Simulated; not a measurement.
NaBS2O8: a ladder of calculations

Cell of run 1: a Materials Project structure (computed, not necessarily an observed phase), atoms as given.

Space group P2/c (No. 13); a = 5.5528, b = 7.6875, c = 7.8860 Å, β = 108.67°.

| site | Wyckoff | site symmetry | x | y | z |
| --- | --- | --- | --- | --- | --- |
| Na | 2f | 2 | 0.5000 | 0.5670 | 0.7500 |
| B | 2e | 2 | 0.0000 | 0.9581 | 0.2500 |
| S | 4g | 1 | 0.1298 | 0.2232 | 0.4962 |
| O9 | 4g | 1 | 0.8732 | 0.2850 | 0.4176 |
| O13 | 4g | 1 | 0.1788 | 0.0609 | 0.3940 |
| O17 | 4g | 1 | 0.1736 | 0.1538 | 0.6877 |
| O21 | 4g | 1 | 0.3349 | 0.3434 | 0.5107 |

One atom of each set is listed.

All runs are DFT with the program (plane waves and PAW, scalar-relativistic unless spin–orbit coupling is named, Γ-centred meshes, Fermi–Dirac smearing where given) in this cell.

Run 1: PBE, atoms as given; 420 eV, 5×3×4 k-points, smearing 0.02 eV.
Run 2: r2SCAN, atoms as given; 500 eV, 5×3×4 k-points, smearing 0.02 eV.
Run 3: PBE, gradients read without the response of the cores, atoms as given; 420 eV, 5×3×4 k-points, smearing 0.02 eV.

```tsv
run	O13 V_zz (η)	O17 V_zz (η)	O21 V_zz (η)
1	16.08 (0.36)	15.83 (0.41)	12.91 (0.13)
2	?	?	?
3	16.53 (0.36)	16.27 (0.41)	13.33 (0.13)
```

V_zz in 10²¹ V/m²; 3 of the 7 sets of like atoms are followed.

**Question.** Estimate the row of run 2.

**Answer.** O13: 16.47 (0.36); O17: 16.23 (0.41); O21: 13.37 (0.13). It lies nearest to run 3, from whose tensors on these sites it differs by 0.26 at most (largest principal value of the difference, on O13). Taken one at a time, the functional (r2SCAN with its higher cutoff) moves the tensors on these sites by up to 0.49 (largest principal value of the change, on O17), the response of the cores by 0.45 (O13).

In runs 1, 2, 3 the atoms aren't at the calculated equilibrium (largest force 0.34, 0.49, 0.34 eV/Å).

Run times: 3 timed runs behind this (inputs of 24 atoms) took 40 to 90 s of wall time each, on one thread of Intel Xeon Platinum 8375C (Ice Lake). Launch command: `dft run input.yaml --threads 1 --pin off --max-ram 2560MiB --backend cpu --events-out ev --progress --plain --runs-dir out`. The hosts were shared with other jobs. The program was a development build.
